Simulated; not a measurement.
# ScAs: pressure against volume per atom

Periodic Kohn-Sham DFT of a crystal at fixed atoms; pressure and stress are positive in compression; the energy is the free energy less that of spherical unpolarised free atoms; site moments are those in the method's own spheres, positive along +z. The results are calculated, by an electronic-structure code.

Cell of the first row (space group Fm-3m, No. 225):
```
cell vectors (Å)
   0.0000     2.6880     2.6880
   2.6880     0.0000     2.6880
   2.6880     2.6880     0.0000
atoms (fractions of the cell vectors)
Sc  0.00000  0.00000  0.00000
As  0.50000  0.50000  0.50000
```

Settings of every row: method frozen-core PAW; functional PBE; relativity scalar; k mesh 10x10x10; filling fermi-dirac; smearing width 0.08 eV; wave cutoff 420 eV; paw set soft_2.

Atom start moment: 0 on all atoms.

```csv
row,volume per atom (Å³),pressure (GPa)
1,19.421,5.691
2,20.03,?
3,20.65,-0.171
4,21.269,-2.528
5,21.889,-4.557
```

Question: what pressure should row 2 give?

Worked fit of pressure. Take u = (V_r/V)^(2/3) − 1 with V_r = 20.959 Å³ an atom, which is twice the finite (Eulerian) strain; such expansions in the strain, on which the Birch-Murnaghan equation of state is built, carry the rest volume and the bulk modulus. The shown rows have u = 0.05212, 0.00995, -0.00974, -0.02853. Least squares give pressure = −1.3923 + 119.75 × u + 309.89 × u² GPa; a straight line predicts inner rows, each left out in turn, worse (root mean square 0.31 against 0.0026 GPa). The rows lie off it by 0.000, -0.001, 0.001, 0.000. The pressure vanishes at u = 0.0113, or V = 20.61 Å³ an atom, and there the bulk modulus at fixed shape and fractions is B = −V dP/dV = (2/3)(1 + u) dP/du = 85.5 GPa. The withheld row has u = 0.03069, so the fit gives −1.3923 + 119.75 × (0.03069) + 309.89 × (0.03069)² = 2.575 GPa.

The calculation gave 2.566 GPa. The fit lies 0.009 GPa (0.088 % of the column's range) above it; its largest miss of a shown row is 0.001 GPa.

Timing: 5 timed runs behind this (inputs of 2 atoms) needed 2.8 to 14 s of wall time each (median 2.9 s), on one thread (processor not recorded). The program was a development build.
